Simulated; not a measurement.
**From the elastic tensor of GeS$_{2}$ to moduli and sound speeds**

Computed with DFT LDA, scalar-relativistic, plane waves, PAW. Cutoff 420 eV, 8×8×2 k-points (Γ-centred), fixed occupations. No spin polarisation.

The structure is tetragonal, space group P4_2/nmc (No. 137). The conventional cell has a = 3.449 Å, b = 3.449 Å, c = 10.463 Å, α = 90.00°, β = 90.00°, γ = 90.00°. Ge (site symmetry -4m2) has 4 S at 2.23 Å as nearest neighbours. S (site symmetry 2mm) is surrounded by 2 Ge at 2.23 Å.

The crystal is built of layers and no dispersion correction was added, so the binding between them is poorly described, and with it their spacing and whatever depends on it.

Relaxed-ion constants (GPa, on the Cartesian axes of the calculation):
```
152.0   3.3  18.8   0.0   0.0   0.0
  3.3 152.0  18.8   0.0   0.0   0.0
 18.8  18.8  33.3   0.0   0.0   0.0
  0.0   0.0   0.0  11.4   0.0   0.0
  0.0   0.0   0.0   0.0  11.4   0.0
  0.0   0.0   0.0   0.0   0.0   6.3
```

Density 3.650 g/cm³; 6 atoms in 124.44 Å³.

The values that follow are for a polycrystal of randomly turned grains, by Hill's mean where one number stands. In a crystal this anisotropic the Voigt and Reuss bounds lie far apart, so Hill's mean and the sound speeds and Debye temperature from it are rough.

```
Bulk modulus, Voigt / Reuss / Hill          : 46.6 / 30.4 / 38.5 GPa
Shear modulus, Voigt / Reuss / Hill         : 25.6 / 12.2 / 18.9 GPa
Young's modulus                             : 49 GPa
Poisson ratio                               : 0.289
Pugh ratio B/G                              : 2.04
Universal anisotropy index                  : 6.04
Longitudinal and transverse sound speeds    : 4176 and 2274 m/s
Debye temperature from the mean sound speed : 275 K
```

This form isn't the usual stable structure of the compound.

Cost: 1 run of about 4.9 core-minutes, on Intel Xeon Platinum 8488C (Sapphire Rapids) (shared hosts).